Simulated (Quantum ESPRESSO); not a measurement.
# Mn: equation of state with LDA

The system is Mn.

```xyz
2
Lattice="2.4836 0.0000 0.0000 -1.2418 2.1509 0.0000 0.0000 0.0000 4.0262" Properties=species:S:1:pos:R:3 pbc="T T T"
Mn    0.0000    1.4339    1.0065
Mn    1.2418    0.7170    3.0196
```

This isn't the form of Mn at room conditions, which is a 58-atom cubic cell.

```json
{
  "Program": "Quantum ESPRESSO 7.5",
  "Task": "equation of state",
  "Functional": "LDA",
  "Potentials or basis": "GBRV 1.5 LDA",
  "Cutoff": "612 eV",
  "Density cutoff": "4898 eV",
  "k mesh": "12 × 12 × 7",
  "Occupations": "fermi-dirac, width 0.05 eV",
  "Spin": "collinear spin, ferromagnetic start",
  "Starting moments": "[4.0, 4.0] μB",
  "Form of the LDA correlation": "PZ81",
  "Mixing beta": "0.3",
  "Most SCF iterations": "120",
  "SCF threshold": "4e-10 Ry"
}
```

| Item | Value |
| --- | --- |
| Equilibrium volume | 10.06 Å³/atom (rough: see the caveat) |
| Bulk modulus at fixed shape and positions | 332 GPa (rough) |

Energy against volume, from the lowest point:
```tsv
volume (Å³/atom)	energy (meV/atom)
10.109	0.00
10.324	6.76
10.539	21.75
10.754	44.14
10.969	73.08
11.184	107.85
11.399	147.82
```

All runs of the series together: 3 min on 2 threads of Intel(R) Xeon(R) Platinum 8488C (Sapphire Rapids) (shared host).

Caveat: the minimum lies near or beyond the end of the volumes run; the cell was scaled at fixed shape and fractional positions, which overstates the stiffness of a crystal with free parameters, most of all of layers and chains.
